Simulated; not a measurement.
Crystal: NaTiO2.

```
Ti Na O
1.0
     1.50659    0.86983    5.39905
    -1.50659    0.86983    5.39905
     0.00000   -1.73966    5.39905
Ti Na O
1 1 2
Direct
  0.50000 0.50000 0.50000
  0.00000 0.00000 0.00000
  0.23620 0.23620 0.23620
  0.76380 0.76380 0.76380
```

The cell comes from a database or a generator and needn't be the stable form of this composition.

```yaml
Program: an electronic-structure code
Task: single point
Functional: PBE
Potentials_or_basis: all-electron LAPW, scalar-relativistic
Cutoff: 367 eV (chosen from the basis error)
Basis_error_allowed: 0.001 eV/atom
k_mesh: 10 × 10 × 10
Occupations: fermi-dirac, width 0.05 eV
Spin: no spin polarisation
```

On this cell: pressure 1.9 GPa; largest force 0.198 eV/Å; band gap on the k mesh none (metal or under the smearing width).

The same run follows on a disturbed copy (atoms moved at random, drawn with an rms of 0.05 Å):

```
Ti Na O
1.0
     1.50659    0.86983    5.39905
    -1.50659    0.86983    5.39905
     0.00000   -1.73966    5.39905
Ti Na O
1 1 2
Cartesian
  0.0417 -0.0360 8.1445
  -0.0458 -0.0025 0.0125
  0.0079 -0.0397 3.8744
  0.0471 -0.0014 12.3909
```

Task: What does the disturbed cell give?

Result: The energy (extrapolated to zero smearing) moves by +4.4 meV/atom; pressure 1.2 GPa; largest force 0.455 eV/Å; band gap on the k mesh none (metal or under the smearing width).

Forces on the atoms (eV/Å):
```
Ti  -0.137  0.109 -0.419
Na   0.203 -0.071  0.200
O    0.100  0.105  0.026
O   -0.166 -0.143  0.193
```

Stress tensor (GPa, compression positive):
```
-0.59  0.31  0.71
 0.31 -1.01  0.65
 0.71  0.65  5.13
```

Caveats: an odd number of electrons without spin polarisation forces a metal; a magnetic or distorted state may lie lower; semilocal functionals often make such compounds metallic where correlation or magnetic order opens a gap, which also shifts bond lengths.

Timing: of two timed runs behind this (PBE single point; inputs of 4 atoms), the shorter needed 33 s of wall time and the longer 4.4 min, on 2 threads of Arm Neoverse V2. Launch command: `dft run input.yaml --threads 2 --pin off --max-ram 6144MiB --backend cpu --events-out ev --progress --plain --runs-dir out`. The hosts were shared, and the program was a development build.
